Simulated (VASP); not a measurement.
**PdPtAu under changes of volume**

One of the cells (16.703 Å³/atom); the others are scaled copies at fixed shape and fractional positions:

```xyz
3
Lattice="2.8684 0.0000 0.0000 -1.4342 2.4841 0.0000 0.0000 0.0000 7.0326" Properties=species:S:1:pos:R:3 pbc="T T T"
Au    0.0000    1.6561    0.0208
Pt    1.4342    0.8280    4.6352
Pd    0.0000    0.0000    2.3767
```

The cell comes from a database or a generator and needn't be the stable form of this composition.

| Property | Result |
| --- | --- |
| Program | VASP 6.6.1 |
| Functional | PBEsol |
| Potentials or basis | VASP PAW PBE potentials, release 64 (Au, Pt, Pd) |
| Cutoff | 520 eV |
| k mesh | 11 × 11 × 4 |
| Occupations | fermi-dirac, width 0.05 eV |
| Spin | no spin polarisation |

```csv
volume (Å³/atom),energy over the lowest point (meV/atom),pressure (GPa),largest force (eV/Å)
15.393,0.00,0.9,0.222
15.721,2.79,-3.6,0.181
16.048,14.13,-7.5,0.144
16.703,58.11,-13.8,0.078
17.031,?,?,?
17.358,124.34,-18.5,0.067
```

**Question.** What does the run at 17.031 Å³/atom give?

**Answer.** Energy over the lowest point 88.84 meV/atom; pressure -16.3 GPa; largest force 0.062 eV/Å.

Worked out: A Birch-Murnaghan fit of order 3 (a polynomial in V^(-2/3)) to the other rows has its minimum at 15.46 Å³/atom with B0 = V·E''(V) = 222 GPa and B' = 5.7 at fixed shape and positions, which overstates the stiffness. It gives 88.89 meV/atom at 17.031 Å³/atom, against the run's 88.84, and -dE/dV = -16.3 GPa, against -16.3.

Energies are extrapolated to zero smearing.

Caveats: the PAW data sets were made with another functional, which shifts forces and pressure a little.

Cost: 6 timed runs behind this (PBEsol equation of state; inputs of 3 atoms) took 29 to 37 s of wall time each (median 33 s), on one MPI rank of Intel Xeon 6975P-C (Granite Rapids). Launch command: `mpirun -np 1 vasp_std > vasp.out`. The hosts were shared, so the times are rough.
